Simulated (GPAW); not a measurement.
Wanted: an ASE script for a GPAW 26.7.0 run.

* Task: relaxation of cell and atoms
* Functional: PBE
* Potentials or basis: GPAW PAW data sets (gpaw-data 1.2.1)
* Cutoff: 600 eV
* Basis: pw
* k mesh: 6 × 6 × 4
* Occupations: fermi-dirac, width 0.05 eV
* Spin: no spin polarisation
* Maxiter: 150
* Optimizer: LBFGS
* Fmax: 0.02 eV/Å
* Max steps: 60
* Convergence: density=1e-06 energy=1e-06 eigenstates=1e-10

The structure of Te2Pd (Merenskyite) lies in POSCAR:

```
Te2Pd
1.0
    4.0365000000      0.0000000000      0.0000000000
   -2.0182500000      3.4957115424      0.0000000000
    0.0000000000      0.0000000000      5.1262000000
Te Pd
2 1
Direct
    0.6666666667      0.3333333333      0.7500000000
    0.3333333333      0.6666666667      0.2500000000
    0.0000000000      0.0000000000      0.0000000000
```

These files were run (other wordings do the same):

run.py

```python
from ase.filters import FrechetCellFilter
from ase.io import read, write
from ase.optimize import LBFGS
from gpaw import GPAW, PW

atoms = read('POSCAR')

calc = GPAW(mode=PW(600),
            xc='PBE',
            kpts={'size': (6, 6, 4), 'gamma': True},
            occupations={'name': 'fermi-dirac', 'width': 0.05},
            nbands=26,
            convergence={'density': 1e-06, 'energy': 1e-06, 'eigenstates': 1e-10},
            maxiter=150,
            txt='gpaw.txt')
atoms.calc = calc
opt = LBFGS(FrechetCellFilter(atoms), trajectory='relax.traj', logfile='-')
done = opt.run(fmax=0.02, steps=60)
calc.write('gs.gpw')
write('result.traj', atoms)
print('Converged:', done)
print('Cell:', atoms.cell.cellpar().round(4))
print('Volume:', round(atoms.get_volume(), 4))
print(atoms.get_scaled_positions().round(5))
```

Potentials or basis: GPAW PAW data sets (gpaw-data 1.2.1), pw.

The run is started by

```bash
$ OMP_NUM_THREADS=1 python run.py
```

Results of the run:

```
Relaxed volume                         : 25.23 Å³/atom
Relaxed cell                           : a = 4.097 Å, b = 4.097 Å, c = 5.208 Å, α = 90.00°, β = 90.00°, γ = 120.00°
Space group after relaxing (to 0.05 Å) : P-3m1 (No. 164)
Energy gained by relaxing              : 36.8 meV/atom
Ionic steps                            : 8
Pressure after relaxing                : 0.0 GPa
Largest force after relaxing           : 0.009 eV/Å
Band gap on the k mesh                 : none (metal or under the smearing width)
```

Caveat: the real-space grid changes only in steps as the cell moves.

It took 3.5 min on 1 thread of Arm Neoverse V2 (shared host), peak memory 0.28 GiB.
